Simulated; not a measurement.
# Bands of KIO3

```xyz
5
Lattice="3.1698 1.8301 2.6414 -3.1698 1.8301 2.6414 0.0000 -3.6602 2.6414" Properties=species:S:1:pos:R:3 pbc="T T T"
K     0.0000    0.0000    0.0737
I     0.0000    0.0000    3.9621
O     1.3852   -0.7997    3.1581
O     0.0000    1.5995    3.1581
O    -1.3852   -0.7997    3.1581
```

Atoms are numbered in the order listed.

The geometry is COD entry 1533960, unchecked; take it as a test cell.

Spin–orbit coupling is left out, though it moves levels of the heavy atoms by tenths of an eV or more.

The calculation used DFT, PBE, all-electron LAPW, scalar-relativistic.

Settings: a Γ-centred 5×5×5 k mesh, Fermi–Dirac smearing of 0.02 eV, basis error target 0.5 meV/atom, no spin polarisation.

Points in fractions of the reciprocal vectors of this cell: Γ (0, 0, 0), T (0.5, 0.5, 0.5), H2 (0.513, 0.487, 0.5), H0 (0.5, -0.487, 0.487), L (0.5, 0, 0), S0 (0.493, -0.493, 0), S2 (0.507, 0, 0.493), F (0.5, 0, 0.5). The path joins them by straight lines in the order Γ–T–H2–H0–L–Γ–S0–S2–F; legs that retrace an earlier one aren't tabulated. Energies are in eV from the top of the valence band.

Q: Metal or insulator at this level of theory?

A: An insulator or semiconductor: gap 3.03 eV, direct at T (0.5, 0.5, 0.5).

Q: Tabulate bands 39 to 44, counted from the lowest band of the run, along the path.

A: 
```
k (1/Å)  point  band 39  band 40  band 41  band 42  band 43  band 44
   0.00      Γ    -1.65    -1.53    -1.38     4.81     6.99     6.99
   0.30           -1.61    -1.46    -1.31     5.03     6.31     6.31
   0.59           -1.51    -1.14    -1.11     4.95     4.95     5.16
   0.89           -1.36    -0.97    -0.42     3.62     3.62     4.57
   1.19      T    -1.27    -0.89     0.00     3.03     3.03     4.19
   1.20           -1.27    -0.89     0.00     3.03     3.03     4.19
   1.20           -1.27    -0.89     0.00     3.03     3.03     4.19
   1.21           -1.27    -0.89     0.00     3.03     3.03     4.19
   1.22     H2    -1.27    -0.89     0.00     3.03     3.04     4.20
   1.55           -1.44    -0.98    -0.34     3.36     3.82     5.09
   1.89           -1.66    -1.02    -0.56     3.67     4.25     6.18
   2.23           -1.44    -0.98    -0.34     3.36     3.82     5.09
   2.57     H0    -1.27    -0.89     0.00     3.03     3.04     4.20
   2.81           -1.34    -0.97    -0.24     3.34     3.64     4.69
   3.05           -1.49    -1.13    -0.63     3.85     4.81     5.62
   3.29           -1.67    -1.32    -0.97     4.29     5.89     6.32
   3.54      L    -1.68    -1.41    -1.17     4.46     6.32     6.55
   3.71           -1.67    -1.40    -1.22     4.79     6.10     6.60
   3.88           -1.66    -1.38    -1.30     5.17     6.04     6.73
   4.06           -1.65    -1.41    -1.38     4.94     6.65     6.90
   4.23      Γ    -1.65    -1.53    -1.38     4.81     6.99     6.99
   4.48           -1.63    -1.38    -1.30     5.08     6.58     6.66
   4.72           -1.61    -1.33    -1.03     5.18     5.77     6.23
   4.96           -1.65    -1.19    -0.72     4.22     4.78     6.26
   5.21     S0    -1.66    -1.02    -0.56     3.67     4.25     6.18
   5.45           -1.58    -1.08    -0.59     3.79     4.44     5.93
   5.69           -1.49    -1.13    -0.62     3.84     4.77     5.59
   5.93           -1.58    -1.08    -0.59     3.79     4.44     5.93
   6.17     S2    -1.66    -1.02    -0.56     3.67     4.25     6.18
   6.18           -1.66    -1.02    -0.56     3.67     4.24     6.18
   6.18           -1.66    -1.02    -0.56     3.67     4.24     6.18
   6.18           -1.66    -1.02    -0.56     3.67     4.24     6.18
   6.19      F    -1.66    -1.02    -0.56     3.67     4.24     6.18
```

Timing: the run behind this (5 atoms in its input) took 3.1 min (wall time) on 2 threads (processor not recorded). The program was a development build.
